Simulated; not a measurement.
The system is TaNi3.

```
Ta Ni
1.0
    -1.81350    1.81350    3.72750
     1.81350   -1.81350    3.72750
     1.81350    1.81350   -3.72750
Ta Ni
1 3
Cartesian
  0.0000 0.0000 0.0000
  0.0000 0.0000 3.7275
  1.8135 0.0000 1.8638
  0.0000 1.8135 1.8638
```

Base run:

```yaml
Program: an electronic-structure code
Functional: PBEsol
Potentials_or_basis: all-electron LAPW, scalar-relativistic
Cutoff: 293 eV
Density_cutoff: 1171 eV
Basis_error_allowed: 0.002 eV/atom
k_mesh: 10 × 10 × 10
Occupations: fermi-dirac, width 0.05 eV
Spin: collinear spin, ferromagnetic start
Starting_moments: "[0.0, 1.0, 1.0, 1.0] μB"
```

Its results: pressure -6.7 GPa; net moment 0.00 μB per cell.

Problem. After a change of settings the same cell gave: pressure -13.6 GPa; net moment 0.00 μB per cell. Which change was it?
A. functional from PBEsol to LDA
B. basis error allowed from 0.002 eV/atom to 0.001 eV/atom
C. potentials or basis from all-electron LAPW, scalar-relativistic to all-electron PAW datasets made for the crystal
D. potentials or basis from all-electron LAPW, scalar-relativistic to all-electron LAPW, non-relativistic

Solution. A.

LDA binds more tightly than PBEsol, so the same cell stands under less pressure.

Not every run made on this cell is shown here.

Wall times with 4 atoms in the input: PBEsol single point, 84 s; LDA band structure, 87 s; PBEsol band structure (4 runs), 87 s to 3.9 min each. They ran on 4 threads of various Arm Neoverse and Intel Xeon processors. The times give a sense of scale, and aren't a controlled comparison. The hosts were shared with other jobs. The program was a development build.
